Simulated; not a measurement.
## How settings move the elastic constants of AlCu3

The calculation used an electronic-structure code, DFT PBE, scalar-relativistic, plane waves, PAW. Settings: 420 eV plane-wave cutoff, Γ-centred 12×12×12 mesh, Fermi-Dirac smearing of 0.15 eV. No spin polarisation.

Relaxed structure:
```
Al Cu
1.0
     0.00000    2.92781    2.92781
     2.92781    0.00000    2.92781
     2.92781    2.92781    0.00000
Al Cu
1 3
Direct
  0.00000 0.00000 0.00000
  0.50000 0.50000 0.50000
  0.25000 0.25000 0.25000
  0.75000 0.75000 0.75000
```

In a metal, frequencies and elastic constants depend on the k mesh and the smearing, soft modes and shear constants most.

At these settings the run gives the elastic coefficients (GPa; two-point stencil, strain 0.002 and ions relaxed unless stated):
```csv
setting,C11,C12,C44
reference run,135.3,130.6,103.8
```

One thing at a time is changed: occupations fermi-dirac, width 0.05 eV; cutoff 200 eV; strain amplitude 0.15; k mesh 4×4×4; strain amplitude 0.0002; cutoff 350 eV; occupations fermi-dirac, width 0.5 eV; k mesh 2×2×2; strain amplitude 0.05. Some runs at doubtful settings were capped at 50 to 100 SCF iterations. What does each run give?

Results:

```
                               setting C11    C12    C44
occupations fermi-dirac, width 0.05 eV          153.0  121.8  102.9
                         cutoff 200 eV          189.5  136.1   35.6
                 strain amplitude 0.15  input refused      –      –
                          k mesh 4×4×4          160.8  119.2   98.3
               strain amplitude 0.0002          134.9  130.7  103.7
                         cutoff 350 eV          136.4  132.2  106.0
 occupations fermi-dirac, width 0.5 eV          131.3  131.2  102.5
                          k mesh 2×2×2           51.2  169.9  -83.9
                 strain amplitude 0.05          139.5  131.9  103.2
```
The reference run stands for the crystal at ordinary settings. Unsound on purpose: strain amplitude 0.15. Below the recommended cutoff: cutoff 200 eV. Below the recommended cutoff: cutoff 350 eV.

Cost: 10 runs of about 27 core-minutes in all, on Intel Xeon Platinum 8259CL (Skylake/Cascade Lake) (shared hosts).